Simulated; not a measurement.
**What DFT gives for CaCu2S2**

```
Cu Ca S
1.0
     3.92307    0.00000    0.00000
    -3.92307    6.79496    0.00000
     0.00000    0.00000    6.49498
Cu Ca S
4 2 4
Direct
  0.33330 0.33335 0.37649
  0.33330 0.83335 0.37649
  0.66670 0.16665 0.62351
  0.66670 0.66665 0.62351
  0.00000 0.00000 0.00000
  0.00000 0.50000 0.00000
  0.33330 0.33335 0.74630
  0.33330 0.83335 0.74630
  0.66670 0.16665 0.25370
  0.66670 0.66665 0.25370
```

Single point with r2SCAN, with U_eff = 3.44 eV on Cu d (all-electron-ortho-atomic projectors), collinear spin. Cutoff 500 eV, PAW datasets, 6×3×3 Γ-centred k mesh, fermi-dirac filling (width 0.1 eV).

The state carries no moments; the state need not be the lowest.

Problem. Give the Bader charges.

Solution. Bader charges in e: Ca +1.48, Cu +0.45, S -1.19. In the mean Ca gives up most and S takes most.

Problem. Describe some of the short contacts.

Solution. Cu–S at 2.40 Å: least valence density 0.40 e/Å³ and ELF 0.19 there. Cu–Cu at 2.78 Å: least valence density 0.17 e/Å³ and ELF 0.14 there. Ca–S at 2.80 Å: least valence density 0.18 e/Å³ and ELF 0.08 there, a closed-shell (ionic or weak) contact. Both are smooth PAW fields, read partly inside the augmentation spheres.

Problem. What does the stress say?

Solution. The pressure is 0.0 GPa (compression positive), so with the atoms held at these fractions the cell is close to zero pressure.

Problem. What is the band gap?

Solution. The gap is 2.13 eV, direct at the points sampled.

Problem. Which atom feels the largest force, and which way?

Solution. The largest is on S10 (and as large on other atoms): 0.14 eV/Å, components (0.00, 0.00, 0.14). It makes 71° with the line to a nearest neighbour, Cu1 at 2.40 Å.

Origin: a database entry at a rescaled volume. Caveats: the input typed no starting moments.

Cost: the run behind this (10 atoms in its input) took 63 s of wall time on 2 threads (processor not recorded). The program was a development build.
